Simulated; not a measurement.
**Does relaxation matter for the field gradients of CaCrO4?**

Start: an entry of the Crystallography Open Database (COD), taken as it stands.

Space group I4_1/amd:1 (No. 141); a = 7.2500, c = 6.3400 Å.

| site | Wyckoff | site symmetry | x | y | z |
| --- | --- | --- | --- | --- | --- |
| Ca | 4a | -4m2 | 0.0000 | 0.0000 | 0.0000 |
| Cr | 4b | -4m2 | 0.0000 | 0.0000 | 0.5000 |
| O | 16h | .m. | 0.0000 | 0.1700 | 0.3400 |

One atom of each set is listed; the run and its k-mesh use a cell of 12 atoms with edges of 6.03, 6.03, 6.03 Å.

Level of theory: DFT, PBE, plane waves and PAW, scalar-relativistic, 420 eV cutoff, Γ-centred 4×4×4 k-points, Fermi–Dirac smearing 0.02 eV.

The largest force at the start is 3.2 eV/Å. Relaxing the ions at fixed cell moves them by 0.077 Å at most (atom 6, O) and 0.063 Å rms.

| site | moved (Å) | first shell before | first shell after | V_zz before (10²¹ V/m²) | η before |
| --- | --- | --- | --- | --- | --- |
| Ca | 0.000 | 8 O at 2.46–2.48 Å | 8 O at 2.39–2.53 Å | 0.081 | 0.00 |
| Cr | 0.000 | 4 O at 1.60 Å | 4 O at 1.65 Å | -3.66 | 0.00 |
| O | 0.077 | 1 Cr at 1.60 Å | 1 Cr at 1.65 Å | 2.98 | 0.01 |

(1) How do the gradients change?

Answers

(1) 

```
site  V_zz after  η after  change of V_zz
  Ca        1.24     0.00           +1.15
  Cr       -1.35     0.00           +2.31
   O        3.29     0.22           +0.31
```

The largest change of V_zz is on Cr, from -3.66 to -1.35. Small gradients that grow severalfold: Ca (0.081 to 1.24). In per cent, |V_zz| changes by -63 on Cr, +10 on O (all sites that start above 0.5). Where |V_zz| stays above 0.1, η moves most on O, from 0.01 to 0.22. Forces this large mark an entry whose positions are poorly determined or wrongly transcribed.

The database entry as given showed forces above 3 eV/Å or a pressure above 30 GPa, though relaxing it moves no atom far.

Of two timed runs behind this (inputs of 12 atoms), the shorter took 11 s of wall time and the longer 34 s, on one thread of Arm Neoverse V2. Launch command: `dft run input.yaml --threads 1 --pin off --max-ram 2560MiB --backend cpu --events-out ev --progress --plain --runs-dir out`. The hosts were shared, so the times are rough. The program was a development build.
